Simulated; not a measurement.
## Two runs on Bi

The structure is an experimental refinement, used without relaxation. The listed cell was then made from it by scaling, straining or moving an atom.

First run: DFT, PBE, all-electron LAPW, scalar-relativistic.

Command: `dft run input.yaml --threads 1 --pin off --max-ram 2048MiB --backend cpu --events-out ev --progress --plain --runs-dir out` The run took 80 s on 1 thread of Arm Neoverse V2 (shared host), peak memory 0.9 GiB.

```yaml
crystal:
  lattice:
    - [3.3615871641, -3.0785765647, 0.0]
    - [3.3615871641, 3.0785765647, 0.0]
    - [-1.159710694, 0.0, 3.04651635]
  atoms:
    - { symbol: Bi, position: [0.2518, 0.2518, 0.149] }
    - { symbol: Bi, position: [0.7482, 0.7482, 0.851] }
kpoints:
  mp_grid: { grid: [8, 8, 11] }
scf:
  occupations: { method: fermi_dirac, width: 0.05 }
hamiltonian:
  xc: pbe
  pseudopotentials: { kind: all_electron, lapw: { basis_error: 0.00025 } }
output:
  forces: true
  stress: true
  eigenvalues: true
```

Result: converged; pressure 4.18 GPa; largest force 0.083 eV/Å; no gap on the k mesh; 7 SCF iterations.

No spin–orbit coupling, which matters for the heavy atoms here.

The input is then changed:

```diff
@@ -7,10 +7,11 @@
     - { symbol: Bi, position: [0.2518, 0.2518, 0.149] }
     - { symbol: Bi, position: [0.7482, 0.7482, 0.851] }
+  symmetry: { detect: false }
 kpoints:
   mp_grid: { grid: [8, 8, 11] }
 scf:
-  occupations: { method: fermi_dirac, width: 0.05 }
+  occupations: { method: gaussian, width: 0.2 }
 hamiltonian:
-  xc: pbe
+  xc: pbesol
   pseudopotentials: { kind: all_electron, lapw: { basis_error: 0.00025 } }
 output:
```

Problem. Predict the outcome of the changed run.

Solution. It converged; pressure 1.34 GPa; largest force 0.085 eV/Å; no gap on the k mesh; 7 SCF iterations.
